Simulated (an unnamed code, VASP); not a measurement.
# Fe in VASP and in the unnamed code

INCAR

```
PREC = Accurate
ENCUT = 520
EDIFF = 1E-6
ISMEAR = 0
SIGMA = 0.05
LREAL = F
LASPH = T
NELM = 100
ALGO = Normal
ISIF = 2
LWAVE = F
LCHARG = F
GGA = PE
NBANDS = 10
```

The input KPOINTS:

```
regular mesh
0
Gamma
  22 22 22
```

POSCAR

```
Fe
1.0
   -1.4430000000      1.4430000000      1.4430000000
    1.4430000000     -1.4430000000      1.4430000000
    1.4430000000      1.4430000000     -1.4430000000
Fe
1
Direct
    0.0000000000      0.0000000000      0.0000000000
```

Input for the unnamed code:

```yaml
crystal:
  lattice:
    - [-1.443, 1.443, 1.443]
    - [1.443, -1.443, 1.443]
    - [1.443, 1.443, -1.443]
  atoms:
    - { symbol: Fe, position: [0.0, 0.0, 0.0] }
basis:
  ecutwfc: 420
  ecutrho_ratio: 4
kpoints:
  mp_grid: { grid: [22, 22, 22] }
hamiltonian:
  xc: pbe
scf:
  occupations: { method: gaussian, width: 0.05 }
output:
  forces: true
  stress: true
  eigenvalues: true
```

Alike in both runs: task single point; functional PBE; k mesh 22 × 22 × 22; occupations gaussian, width 0.05 eV; no spin polarisation.

|  | VASP | unnamed code |
| --- | --- | --- |
| version | VASP 6.6.1 | unnamed code |
| potentials or method | VASP PAW PBE potentials, release 64 (Fe) | scalar-relativistic, plane waves, PAW |
| plane-wave cutoff (eV) | 520 | 420 |
| valence electrons in the cell | 8 | 16 |

|  | VASP | unnamed code | unnamed code less VASP |
| --- | --- | --- | --- |
| gap on the k mesh at the Fermi level (eV) | none | none | - |
| pressure (GPa) | -26.9 | -26.8 | +0.05 |

A gap of «none» marks a metal or a gap that the smearing closes. The two sets of potentials don't hold the same shells in valence.

Caveats: so large a pressure means that the cell lies far from this level's equilibrium, or that cutoff or potentials fall short (VASP); the run has no spin polarisation. Spin polarisation is off, so any magnetic state and its effect on volume and gap are missing.

Time and hardware:

- unnamed code: 2.4 s of wall time on 1 thread of an Intel Xeon at 2.7 GHz, started by `dft run input.yaml --threads 1 --pin off --max-ram 2560MiB --backend cpu --events-out ev --progress --plain --runs-dir out`.

Each run was timed once on a shared host, so it is rough. A time includes anything else that the run computed. The unnamed code was a development build.
